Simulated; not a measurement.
# Fixed-spin-moment curve of CrCuSe₂ (R3m)

```
CELL_PARAMETERS angstrom
1.83800 1.06117 6.45667
-1.83800 1.06117 6.45667
0.00000 -2.12234 6.45667
ATOMIC_POSITIONS crystal
Cr 0.00000 0.00000 0.00000
Cu 0.14400 0.14400 0.14400
Se 0.26100 0.26100 0.26100
Se 0.73900 0.73900 0.73900
```

Geometry: a structure as deposited in COD; nothing is relaxed.

The runs share LDA, 8×8×8 k mesh, Fermi–Dirac smearing of 0.05 eV. PAW means the program on its default frozen-core files; LAPW is all-electron LAPW. Site moments are integrated in spheres about the atoms, whose radii differ between the methods. Start moments of the first PAW run (μB): Cr1 3.

Each run fixes M = N↑ − N↓ with two Fermi levels; the holding field B = (E_F↑ − E_F↓)/2μB is the slope of the free energy against M over μB. Energies count from each method's free run. The held moment starts on the atoms that carry the free run's moments.

The free PAW run: Site moments (μB): Cr1 2.77, Cu2 0.00, Se3 -0.06, Se4 -0.02. Cell moment 2.99 μB.

| M (μB/cell) | ΔF PAW (meV/cell) | ΔF LAPW (meV/cell) | B, PAW (T) | largest site moment, PAW (μB) | pressure, PAW (GPa) |
| --- | --- | --- | --- | --- | --- |
| 0.00 | +816.6 | +818.8 | – | 0.00 | -11.3 |
| 0.60 | +729.2 | – | -4339 | 0.73 | -10.9 |
| 1.20 | +559.9 | – | -5242 | 1.36 | -10.4 |
| 1.79 | +352.8 | – | -6597 | 1.94 | -9.3 |
| 2.39 | +131.5 | – | -5690 | 2.41 | -7.8 |
| 2.69 | +46.0 | – | -4068 | 2.60 | -6.9 |
| 3.44 | +189.3 | +190.4 | +11306 | 2.91 | -5.0 |
| 3.89 | +540.5 | +542.6 | +15425 | 3.05 | -3.7 |

Against an unpolarised PAW run, spin polarisation gains 204.1 meV per atom; the pressure goes from -11.3 to -5.9 GPa, the usual magnetovolume effect: the magnetic state wants the larger volume.

Problem. Fit ΔF = E₀ + a₂M² + a₄M⁴ to the PAW points up to M = 3.44 μB, leaving out M = 1.79. What does the fit give, and how well does it predict the point left out?

Solution. E₀ = +805.2 meV, a₂ = -183.96 meV/μB², a₄ = +11.140 meV/μB⁴, with a worst miss of 13.7 meV. At M = 1.79 it gives +330.1 meV against the computed +352.8. Since a₂ < 0 the minimum lies at M₀ = √(−a₂/2a₄) = 2.87 μB, against 2.99 μB from the free run.

Problem. Check μB·B = dF/dM between M = 3.44 and 3.89 μB with the PAW numbers.

Solution. ΔF/ΔM = +351.2 meV / 0.45 = +780.5 meV per μB, which is +13483 T with μB = 0.05788 meV/T. The mean of the two holding fields is +13366 T. The slope equals the mean of B over the step, so the two agree where B(M) is nearly straight between its ends, and here they lie within a tenth of each other.

Separate runs put a uniform field on the spins (g = 2):

```tsv
field (T)	M PAW (μB/cell)	M LAPW (μB/cell)
200	2.996	2.996
1000	3.011	3.010
3000	3.034	3.033
```

The rows needn't lie on one branch: at M = 0 the run is unmagnetised, so slopes across such rows needn't follow B.

The PAW files were made with PBE; the program remakes their cores once for the run's functional and then keeps them frozen. The runs typed with the search for lower states off end where their start leads. None of this fixes the real material's magnetic order: only patterns that fit the cell were computed, at zero temperature, with a functional that can overstate moments.

Timing: 20 timed runs behind this (inputs of 4 atoms) took 9.6 s to 3.8 min of wall time each (median 31 s), on 2 threads of Arm Neoverse V2. Launch command: `dft run input.yaml --threads 2 --pin off --max-ram 6144MiB --backend cpu --events-out ev --progress --plain --runs-dir out`. The hosts were shared, so the times are rough. The program was a development build.
